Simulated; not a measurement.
# CsCl: a tetragonal deformation path

One table from this session's results is given with a row withheld; the runs are named, their logs left out.

Program: an electronic-structure code. Level of theory: DFT r2SCAN, scalar-relativistic, plane waves, PAW. These are calculated values, not measurements.

### The system as given

It takes space group Pm-3m (No. 221, cubic). The conventional cell has a = 4.123 Å, b = 4.123 Å, c = 4.123 Å, α = 90.00°, β = 90.00°, γ = 90.00°. Around Cs (site symmetry m-3m) lie 8 Cl at 3.57 Å. Cl (site symmetry m-3m) has 8 Cs at 3.57 Å in its first shell of neighbours.

Structure file:

```cif
data_structure
_symmetry_space_group_name_H-M 'Pm-3m'
_symmetry_Int_Tables_number 221
_cell_length_a 4.1230
_cell_length_b 4.1230
_cell_length_c 4.1230
_cell_angle_alpha 90.000
_cell_angle_beta 90.000
_cell_angle_gamma 90.000
_cell_volume 70.09
loop_
_atom_site_label
_atom_site_type_symbol
_atom_site_symmetry_multiplicity
_atom_site_Wyckoff_symbol
_atom_site_fract_x
_atom_site_fract_y
_atom_site_fract_z
_atom_site_occupancy
Cs1 Cs 1 a 0.00000 0.00000 0.00000 1
Cl1 Cl 1 b 0.50000 0.50000 0.50000 1
```

No relaxation comes first: the listed cell is the starting point.

### The reference cell

The reference gives a free energy of -6773.9379 eV, pressure 0.24 GPa, largest force 0.000 eV/Å and gap on the mesh 5.90 eV. It was computed beforehand with the settings of the runs below.

The first run:

At fixed volume and fractional coordinates, lengths along (0.000, 0.000, 1.000) are scaled against those across it; ρ is that ratio over its starting value.

Input file input.yaml:

```yaml
crystal:
  lattice:
    - [4.6281440044, 0.0, 0.0]
    - [0.0, 4.6281440044, 0.0]
    - [0.0, 0.0, 3.2720978111]
  atoms:
    - { symbol: Cs, position: [0.0, 0.0, 0.0] }
    - { symbol: Cl, position: [0.5, 0.5, 0.5] }
basis:
  ecutwfc: 500
kpoints:
  mp_grid: { grid: [6, 6, 6] }
hamiltonian:
  xc: r2scan
scf:
  occupations: { method: gaussian, width: 0.05 }
output:
  forces: true
  stress: true
  eigenvalues: true
```

On the command line:

```bash
$ dft run input.yaml --threads 1 --pin off --max-ram 2560MiB --backend cpu --events-out ev --progress --plain --runs-dir out
```

Among the steps run: ρ = 0.707; ρ = 1.414; Point ρ = 0.850; ρ = 1.200; Point ρ = 0.780; Point ρ = 1.300; At ρ = 0.920; ρ = 1.100; At ρ = 0.650; ρ = 1.500; At ρ = 0.960; At ρ = 1.050.

One table of the session follows, with a row left open; its other results are not shown here.

The scan, with free energies counted from the undisturbed cell:

| ρ | ΔE (meV/atom) | pressure (GPa) | gap on the mesh (eV) |
| --- | --- | --- | --- |
| 0.650 | 617.9 | 3.8 | 2.69 |
| 0.707 | 346.8 | 1.8 | 3.62 |
| 0.780 | 154.6 | 0.7 | 4.50 |
| 0.850 | ? | ? | ? |
| 0.920 | 14.9 | 0.2 | 5.56 |
| 0.960 | 3.5 | 0.2 | 5.75 |
| 1.000 | 0.0 | 0.2 | 5.90 |
| 1.050 | 4.9 | 0.2 | 5.74 |
| 1.100 | 18.7 | 0.2 | 5.54 |
| 1.200 | 70.3 | 0.1 | 5.07 |
| 1.300 | 151.9 | 0.1 | 4.42 |
| 1.414 | 280.8 | 0.1 | 3.46 |
| 1.500 | 402.8 | 0.1 | 2.71 |

Estimate the missing values for ρ = 0.850.

Worked estimate for «ΔE (meV/atom)». A straight line through the neighbours (0.780, 154.6) and (0.920, 14.9) gives 154.6 + (14.9 − 154.6) × (0.850 − 0.780) / (0.920 − 0.780) = 84.8; a parabola fitted to 4 rows on both sides gives 50.7.

The run gave: ΔE (meV/atom): 60.1; pressure (GPa): 0.3; gap on the mesh (eV): 5.12. In «ΔE (meV/atom)» the line misses by +24.7 and the parabola by -9.4.

Cost: 12 of the runs behind this (r2SCAN single point; inputs of 2 atoms) took 4.5 to 8.1 s of wall time each (median 6.6 s), on one thread of Arm Neoverse V1. The hosts were shared, so the times are rough. The program was a development build.
